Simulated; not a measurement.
# Two-dimensional strain map in HgF$_{2}$

Method: DFT LDA, scalar-relativistic, plane waves, PAW. Settings: plane waves to 420 eV, k-mesh 8×8×8 (Γ-centred), Gaussian smearing 0.05 eV. Spin–orbit coupling is left out, which matters for the heavy elements here. No spin polarisation. Energies are free energies at this smearing, counted from the undisturbed cell; pressure is positive in compression.

Zero of the scan (as given, not relaxed at this level; it stands at -5.0 GPa, and it needn't be the usual structure):

```
CELL_PARAMETERS angstrom
0.00000 2.77000 2.77000
2.77000 0.00000 2.77000
2.77000 2.77000 0.00000
ATOMIC_POSITIONS crystal
Hg 0.00000 0.00000 0.00000
F 0.25000 0.25000 0.25000
F 0.75000 0.75000 0.75000
```

The cell is strained by p along both x and y and by q along z, fractional coordinates fixed. Points are written (p, q).

Energy above the undisturbed cell in meV/atom (a dash: not computed):

```
 p \ q  -0.050  -0.025  0.000  0.025  0.050
-0.050    52.7    25.9   10.9    6.3   11.4
-0.025     6.5    -6.5   -9.2   -2.7   12.2
 0.000    -4.6    -6.8    0.0   15.1   37.4
 0.025    13.2    19.3   33.6   55.2   83.0
 0.050    54.6    67.1   86.8  113.1  145.1
```

Pressure in GPa:

| p \ q | -0.050 | -0.025 | 0.000 | 0.025 | 0.050 |
| --- | --- | --- | --- | --- | --- |
| -0.050 | 16.5 | 11.7 | 7.4 | 3.7 | 0.4 |
| -0.025 | 7.4 | 3.7 | 0.4 | -2.5 | -5.0 |
| 0.000 | 0.4 | -2.5 | -5.0 | -7.2 | -9.1 |
| 0.025 | -5.0 | -7.2 | -9.1 | -10.7 | -12.1 |
| 0.050 | -9.0 | -10.6 | -12.0 | -13.2 | -14.2 |

Gap on the k-mesh in eV:

| p \ q | -0.050 | -0.025 | 0.000 | 0.025 | 0.050 |
| --- | --- | --- | --- | --- | --- |
| -0.050 | 0.69 | 0.65 | 0.61 | 0.57 | 0.54 |
| -0.025 | 0.67 | 0.69 | 0.65 | 0.62 | 0.58 |
| 0.000 | 0.65 | 0.67 | 0.70 | 0.66 | 0.62 |
| 0.025 | 0.62 | 0.65 | 0.67 | 0.69 | 0.66 |
| 0.050 | 0.59 | 0.62 | 0.65 | 0.64 | 0.61 |

Time and hardware: 25 of the runs behind this (LDA single point; inputs of 3 atoms) took 1.5 to 4.7 s of wall time each (median 2.8 s), on one thread of Arm Neoverse V1. Launch command: `dft run input.yaml --threads 1 --pin off --max-ram 2560MiB --backend cpu --events-out ev --progress --plain --runs-dir out`. The hosts were shared with other jobs. The program was a development build.
